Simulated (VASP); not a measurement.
# GaN (P6_3mc) in VASP: settings compared

One crystal, GaN, is run at these levels: r2SCAN, TB-mBJ, LDA; tasks: band structure.

All numbers are computed with VASP 6.6.1; they aren't measurements. Logs are shortened: lines on timing, memory, paths and dates and some standing lists are left out, and cuts for length are marked.

**The experiment to reproduce.**

“Studying electronic properties in GaN without electrical contacts using γ-γ vs e−-γ Perturbed Angular Correlations”, 2019, pmc:6823545 quotes, for a bulk crystal of GaN: band gap 3.503 ± 0.005 eV (direct).

How close the calculation comes is told below.

### 1 Starting point

It takes space group P6_3mc (No. 186, hexagonal). Conventional cell: a = 3.180 Å, b = 3.180 Å, c = 5.183 Å, α = 90.00°, β = 90.00°, γ = 120.00°. Ga (site symmetry 3m) is surrounded by 4 N at 1.94 to 1.95 Å. N (site symmetry 3m) has 4 Ga at 1.94 to 1.95 Å as nearest neighbours.

The cell was built by a generator and needn't be a form met in nature.

### 2 Band structure, r2SCAN

INCAR reads:

```
PREC = Accurate
ENCUT = 520
EDIFF = 1E-6
ISMEAR = 0
SIGMA = 0.03
LREAL = F
LASPH = T
NELM = 80
ALGO = Normal
ISIF = 2
LWAVE = F
LCHARG = F
METAGGA = R2SCAN
LMIXTAU = T
NBANDS = 26
```

KPOINTS reads:

```
regular mesh
0
Gamma
  12 12 5
```

POSCAR reads:

```
GaN                                     
1.0
    3.1802978586     -0.0000000000      0.0000000000
   -1.5901489244      2.7542187319      0.0000000000
    0.0000000000      0.0000000000      5.1828396007
  Ga              N             
     2     2
Direct
     0.3333333300000021    0.6666666699999979    0.9991995066389726
     0.6666666699999979    0.3333333300000021    0.4991995066389726
     0.3333333300000021    0.6666666699999979    0.3758004933610274
     0.6666666699999979    0.3333333300000021    0.8758004933610274
```

KPOINTS_OPT reads:

```
explicit points
186
Reciprocal
 0.0000000000  0.0000000000  0.0000000000 1
 0.0263157895  0.0000000000  0.0000000000 1
 0.0526315789  0.0000000000  0.0000000000 1
 0.0789473684  0.0000000000  0.0000000000 1
 0.1052631579  0.0000000000  0.0000000000 1
 0.1315789474  0.0000000000  0.0000000000 1
[... 178 lines left out ...]
 0.5000000000  0.0000000000  0.5000000000 1
 0.5000000000  0.0000000000  0.0000000000 1
```

Potentials or basis: VASP PAW PBE potentials, release 64 (Ga_d, N).

Launch:

```bash
$ cat potpaw_PBE.64/Ga_d/POTCAR potpaw_PBE.64/N/POTCAR > POTCAR
$ mpirun -np 1 vasp_std > vasp.out
```

OUTCAR:

```text
PREC = Accurate
   ENCUT = 520
   EDIFF = 1E-6
   ISMEAR = 0
   LREAL = F
   LASPH = T
   NELM = 80
   ISIF = 2
   METAGGA = R2SCAN

 ion  position               nearest neighbor table
   1  0.333  0.667  0.999-   4 1.94   4 1.94   4 1.94   3 1.95
   2  0.667  0.333  0.499-   3 1.94   3 1.94   3 1.94   4 1.95
   3  0.333  0.667  0.376-   2 1.94   2 1.94   2 1.94   1 1.95
   4  0.667  0.333  0.876-   1 1.94   1 1.94   1 1.94   2 1.95

  LATTYP: Found a hexagonal cell.
 ALAT       =     3.1802978586
 C/A-ratio  =     1.6296711287

  Lattice vectors:

 A1 = (   3.1802978586,   0.0000000000,   0.0000000000)
 A2 = (  -1.5901489244,   2.7542187319,   0.0000000000)
 A3 = (   0.0000000000,   0.0000000000,   5.1828396007)

Analysis of symmetry for initial positions (statically):
=====================================================================
 Subroutine PRICEL returns:
 Original cell was already a primitive cell.

 Routine SETGRP: Setting up the symmetry group for a
 hexagonal supercell.

 Subroutine GETGRP returns: Found 12 space group operations
 (whereof  6 operations were pure point group operations)
 out of a pool of 24 trial point group operations.

The static configuration has the point symmetry C_3v.
 The point group associated with its full space group is C_6v.

Analysis of symmetry for dynamics (positions and initial velocities):
=====================================================================
 Subroutine PRICEL returns:
 Original cell was already a primitive cell.

 Routine SETGRP: Setting up the symmetry group for a
 hexagonal supercell.

 Subroutine GETGRP returns: Found 12 space group operations
 (whereof  6 operations were pure point group operations)
 out of a pool of 24 trial point group operations.

The dynamic configuration has the point symmetry C_3v.
 The point group associated with its full space group is C_6v.

 Subroutine INISYM returns: Found 12 space group operations
 (whereof  6 operations are pure point group operations),
 and found     1 'primitive' translations

----------------------------------------------------------------------------------------

                                     Primitive cell

  volume of cell :      45.3977

  direct lattice vectors                    reciprocal lattice vectors
     3.180297859  0.000000000  0.000000000     0.314435957  0.181539684  0.000000000
    -1.590148924  2.754218732  0.000000000     0.000000000  0.363079369  0.000000000
     0.000000000  0.000000000  5.182839601     0.000000000  0.000000000  0.192944424

  length of vectors
     3.180297859  3.180297852  5.182839601     0.363079368  0.363079369  0.192944424

  position of ions in fractional coordinates (direct lattice)
     0.333333330  0.666666670  0.999199507
     0.666666670  0.333333330  0.499199507
     0.333333330  0.666666670  0.375800493
     0.666666670  0.333333330  0.875800493

  ion indices of the primitive-cell ions
   primitive index   ion index
                 1           1
                 2           2
                 3           3
                 4           4

----------------------------------------------------------------------------------------

 KPOINTS: regular mesh

Automatic generation of k-mesh.
 Grid dimensions read from file:
 generate k-points for:   12   12    5

 Generating k-lattice:

  Cartesian coordinates                     Fractional coordinates (reciprocal lattice)
     0.026202996  0.015128307  0.000000000     0.083333333  0.000000000  0.000000000
     0.000000000  0.030256614  0.000000000     0.000000000  0.083333333  0.000000000
     0.000000000  0.000000000  0.038588885     0.000000000  0.000000000  0.200000000

  Length of vectors
     0.030256614  0.030256614  0.038588885

  Shift w.r.t. Gamma in fractional coordinates (k-lattice)
     0.000000000  0.000000000  0.000000000

 Subroutine IBZKPT returns following result:
 ===========================================

 Found     57 irreducible k-points:

 Following reciprocal coordinates:
            Coordinates               Weight
  0.000000  0.000000  0.000000      1.000000
  0.083333 -0.000000  0.000000      6.000000
  0.166667  0.000000  0.000000      6.000000
  0.250000 -0.000000  0.000000      6.000000
  0.333333 -0.000000  0.000000      6.000000
  0.416667  0.000000  0.000000      6.000000
[... 16 lines left out ...]
  0.250000 -0.000000  0.200000     12.000000
  0.333333 -0.000000  0.200000     12.000000
 [... further k-points ...]
   k-points           NKPTS =     57   k-points in BZ     NKDIM =     57   number of bands    NBANDS=     26
   number of dos      NEDOS =    301   number of ions     NIONS =      4
   total plane-waves  NPLWV =  23040
   dimension x,y,z NGX =    24 NGY =   24 NGZ =   40
   dimension x,y,z NGXF=    48 NGYF=   48 NGZF=   80
   ions per type =               2   2
   NGX,Y,Z   is equivalent  to a cutoff of  12.55, 12.55, 12.83 a.u.
   NGXF,Y,Z  is equivalent  to a cutoff of  25.09, 25.09, 25.66 a.u.
 SYSTEM =  unknown system
   PREC   = accura    normal or accurate (medium, high low for compatibility)
   ISTART =      0    job   : 0-new  1-cont  2-samecut
   ICHARG =      2    charge: 1-file 2-atom 10-const
   ISPIN  =      1    spin polarized calculation?
   LNONCOLLINEAR =      F non collinear calculations
   LSORBIT =      F    spin-orbit coupling
   LASPH  =      T    aspherical Exc in radial PAW
   ENCUT  =  520.0 eV  38.22 Ry    6.18 a.u.   5.91  5.91  9.64*2*pi/ulx,y,z
   NELM   =     80;   NELMIN=  2; NELMDL= -5     # of ELM steps
   EDIFF  = 0.1E-05   stopping-criterion for ELM
   LREAL  =      F    real-space projection
[... 7 lines left out ...]
   TEBEG  =    0.0;   TEEND  =   0.0 temperature during run
   PSTRESS=    0.0 pullay stress
   NELECT =      36.0000    total number of electrons
   NUPDOWN=      -1.0000    fix difference up-down
   EMIN   =  10.00;   EMAX   =-10.00  energy-range for DOS
   EFERMI =   0.00;   METHOD = LEGACY
   ISMEAR =     0;   SIGMA  =   0.03  broadening in eV -4-tet -1-fermi 0-gaus
   EFERMI_NEDOS =   21; number of points for ismear=-14 and -15
   IALGO  =     38    algorithm
   IMIX   =      4    mixing-type and parameters
     AMIX     =   0.40;   BMIX     =  1.00
     AMIX_MAG =   1.60;   BMIX_MAG =  1.00
  volume/ion in A,a.u.               =      11.35        76.59
  Fermi-wavevector in a.u.,A,eV,Ry     =   1.515297  2.863495 31.240663  2.296124
  Thomas-Fermi vector in A             =   2.624839
   LORBIT       =      0    0 simple, 1 ext, 2 COOP (PROOUT), +10 PAW based schemes
   METAGGA = R2SCAN    functional components
   LHFCALC =     F    Hartree Fock is set to
   AEXX    =    0.0000 exact exchange contribution
   IVDW    =     0    specifies the selected vdW correction
   LEPSILON=     F    determine dielectric tensor
   LRPA    =     F    only Hartree local field effects (RPA)
 non-spin polarized calculation
 Gauss-broadening in eV      SIGMA  =   0.03
  energy-cutoff  :      520.00
  volume of cell :       45.40
 maximum number of plane-waves:      1244
 NGX is ok and might be reduce to    24
   NGX = 11   NGY = 11   NGZ = 19

 number of electron      35.9999996 magnetization

 Free energy of the ion-electron system (eV)
  ---------------------------------------------------
  ext. energy  EPLUGINS =         0.00000000
  ---------------------------------------------------
  free energy    TOTEN  =       -43.82004978 eV

  energy without entropy =      -43.82004978  energy(sigma->0) =      -43.82004978

 E-fermi :   5.2849     XC(G=0): -12.6751

 val. band max:        5.1242145853   @ k =   0.0000   0.0000   0.0000
 cond. band min:       7.4781285266   @ k =   0.0000   0.0000   0.0000
 fundamental gap:      2.3539139413
 Fermi energy:         5.2848511482

 k-point     1 :       0.0000    0.0000    0.0000
  band No.  band energies     occupation
      1     -11.7065      2.00000
      2     -10.6946      2.00000
      3      -8.7081      2.00000
      4      -8.6918      2.00000
      5      -8.6918      2.00000
      6      -8.6229      2.00000
[... 18 lines left out ...]
     25      17.6299      0.00000
     26      17.6299      0.00000

 k-point     2 :       0.0833   -0.0000    0.0000
  band No.  band energies     occupation
      1     -11.6368      2.00000
      2     -10.6740      2.00000
      3      -8.7015      2.00000
      4      -8.6811      2.00000
      5      -8.6684      2.00000
      6      -8.6143      2.00000
[... 18 lines left out ...]
     25      17.2693      0.00000
     26      17.7960      0.00000

 k-point     3 :       0.1667    0.0000    0.0000
  band No.  band energies     occupation
      1     -11.4452      2.00000
      2     -10.6223      2.00000
      3      -8.6760      2.00000
      4      -8.6548      2.00000
      5      -8.6069      2.00000
      6      -8.5755      2.00000
[... 18 lines left out ...]
     25      17.2932      0.00000
     26      18.1806      0.00000

 k-point     4 :       0.2500   -0.0000    0.0000
  band No.  band energies     occupation
      1     -11.1851      2.00000
      2     -10.5630      2.00000
      3      -8.6482      2.00000
      4      -8.6274      2.00000
      5      -8.5546      2.00000
      6      -8.5156      2.00000
[... 18 lines left out ...]
     25      17.3237      0.00000
     26      18.7056      0.00000

 k-point     5 :       0.3333   -0.0000    0.0000
  band No.  band energies     occupation
      1     -10.9362      2.00000
      2     -10.5178      2.00000
      3      -8.6319      2.00000
      4      -8.6115      2.00000
      5      -8.5174      2.00000
      6      -8.4639      2.00000
[... 18 lines left out ...]
     25      17.5153      0.00000
     26      19.1469      0.00000

 k-point     6 :       0.4167    0.0000    0.0000
  band No.  band energies     occupation
      1     -10.7674      2.00000
      2     -10.4954      2.00000
      3      -8.6290      2.00000
      4      -8.6065      2.00000
      5      -8.5004      2.00000
      6      -8.4451      2.00000
[... 427 lines left out ...]
 k-point    21 :       0.0833   -0.0000    0.2000
  band No.  band energies     occupation
      1     -11.5239      2.00000
      2     -10.7321      2.00000
      3      -8.6873      2.00000
      4      -8.6774      2.00000
      5      -8.6462      2.00000
      6      -8.6233      2.00000
[... 18 lines left out ...]
     25      17.0520      0.00000
     26      17.4301      0.00000

 k-point    22 :       0.1667    0.0000    0.2000
  band No.  band energies     occupation
      1     -11.3432      2.00000
      2     -10.6682      2.00000
      3      -8.6685      2.00000
      4      -8.6490      2.00000
      5      -8.6074      2.00000
      6      -8.5795      2.00000
[... 18 lines left out ...]
     25      16.8508      0.00000
     26      17.8710      0.00000

 k-point    23 :       0.2500   -0.0000    0.2000
  band No.  band energies     occupation
      1     -11.1013      2.00000
      2     -10.5935      2.00000
      3      -8.6463      2.00000
      4      -8.6175      2.00000
      5      -8.5713      2.00000
      6      -8.5268      2.00000
[... 18 lines left out ...]
     25      16.9514      0.00000
     26      18.4593      0.00000

 k-point    24 :       0.3333   -0.0000    0.2000
  band No.  band energies     occupation
      1     -10.8742      2.00000
      2     -10.5344      2.00000
      3      -8.6357      2.00000
      4      -8.5967      2.00000
      5      -8.5414      2.00000
      6      -8.4764      2.00000
[... 18 lines left out ...]
     25      17.1372      0.00000
     26      19.1185      0.00000

 [... further k-points ...]
[... 5 lines left out ...]
  --------------------------------------------------------------------------------------
  -------------------------------------------------------------------------------------
  Total        0.4543107      0.4543107      0.3626723      0.0000000      0.0000000      0.0000000
  in kB       16.0335440     16.0335439     12.7994417      0.0000000      0.0000000      0.0000000
  external PRESSURE =      14.9555099 kB  Pullay stress =       0.0000000 kB

 VOLUME and BASIS-vectors are now :
 -----------------------------------------------------------------------------
  energy-cutoff  :      520.00
  volume of cell :       45.40
      direct lattice vectors                 reciprocal lattice vectors
     3.180297859  0.000000000  0.000000000     0.314435957  0.181539684  0.000000000
    -1.590148924  2.754218732  0.000000000     0.000000000  0.363079369  0.000000000
     0.000000000  0.000000000  5.182839601     0.000000000  0.000000000  0.192944424

 POSITION                                       TOTAL-FORCE (eV/Angst)
 -----------------------------------------------------------------------------------
     -0.00000      1.83615      5.17869         0.000000     -0.000000      0.002685
      1.59015      0.91807      2.58727        -0.000000      0.000000      0.002685
     -0.00000      1.83615      1.94771         0.000000     -0.000000     -0.002685
      1.59015      0.91807      4.53913        -0.000000      0.000000     -0.002685
 -----------------------------------------------------------------------------------
    total drift:                               -0.000008      0.000010      0.037069

  FREE ENERGIE OF THE ION-ELECTRON SYSTEM (eV)
  ---------------------------------------------------
  free  energy   TOTEN  =       -43.8200497783 eV

  energy  without entropy=      -43.8200497783  energy(sigma->0) =      -43.82004978
```

Wall time 7.8 min (1 thread of Intel Xeon Platinum 8488C (Sapphire Rapids), shared host); peak memory 0.24 GiB.

What came out:

- Free energy: -43.8200 eV
- Pressure: 1.5 GPa
- Band gap on the k mesh: 2.35 eV, direct
- Band gap along the path: 2.35 eV, direct

Forces on the atoms (eV/Å):
```
Ga   0.000  0.000  0.003
Ga   0.000  0.000  0.003
N    0.000  0.000 -0.003
N    0.000  0.000 -0.003
```

Levels at the corners of the path, in eV from the valence-band top:
| point | band 15 | band 16 | band 17 | band 18 | band 19 | band 20 | band 21 | band 22 |
| --- | --- | --- | --- | --- | --- | --- | --- | --- |
| Γ | -1.07 | -0.04 | 0.00 | 0.00 | 2.35 | 4.83 | 9.96 | 10.61 |
| M | -4.31 | -2.84 | -2.25 | -1.04 | 5.59 | 6.13 | 6.55 | 9.37 |
| M | -4.31 | -2.84 | -2.25 | -1.04 | 5.59 | 6.13 | 6.55 | 9.37 |
| K | -5.43 | -3.06 | -3.06 | -2.81 | 5.59 | 8.54 | 8.54 | 9.08 |
| K | -5.43 | -3.06 | -3.06 | -2.81 | 5.59 | 8.54 | 8.54 | 9.08 |
| Γ | -1.07 | -0.04 | 0.00 | 0.00 | 2.35 | 4.83 | 9.96 | 10.61 |
| Γ | -1.07 | -0.04 | 0.00 | 0.00 | 2.35 | 4.83 | 9.96 | 10.61 |
| A | -0.55 | -0.55 | -0.55 | -0.55 | 4.78 | 4.78 | 9.19 | 9.19 |
| A | -0.55 | -0.55 | -0.55 | -0.55 | 4.78 | 4.78 | 9.19 | 9.19 |
| L | -2.01 | -2.01 | -1.96 | -1.96 | 4.90 | 4.90 | 8.43 | 8.43 |
| L | -2.01 | -2.01 | -1.96 | -1.96 | 4.90 | 4.90 | 8.43 | 8.43 |
| H | -4.31 | -4.31 | -1.54 | -1.54 | 7.02 | 7.02 | 7.88 | 7.88 |
| H | -4.31 | -4.31 | -1.54 | -1.54 | 7.02 | 7.02 | 7.88 | 7.88 |
| A | -0.55 | -0.55 | -0.55 | -0.55 | 4.78 | 4.78 | 9.19 | 9.19 |
| L | -2.01 | -2.01 | -1.96 | -1.96 | 4.90 | 4.90 | 8.43 | 8.43 |
| M | -4.31 | -2.84 | -2.25 | -1.04 | 5.59 | 6.13 | 6.55 | 9.37 |
| K | -5.43 | -3.06 | -3.06 | -2.81 | 5.59 | 8.54 | 8.54 | 9.08 |
| H | -4.31 | -4.31 | -1.54 | -1.54 | 7.02 | 7.02 | 7.88 | 7.88 |

Caveat: the PAW data sets were made with another functional, which shifts forces and pressure a little.

(Continued in part 2 of 2.)
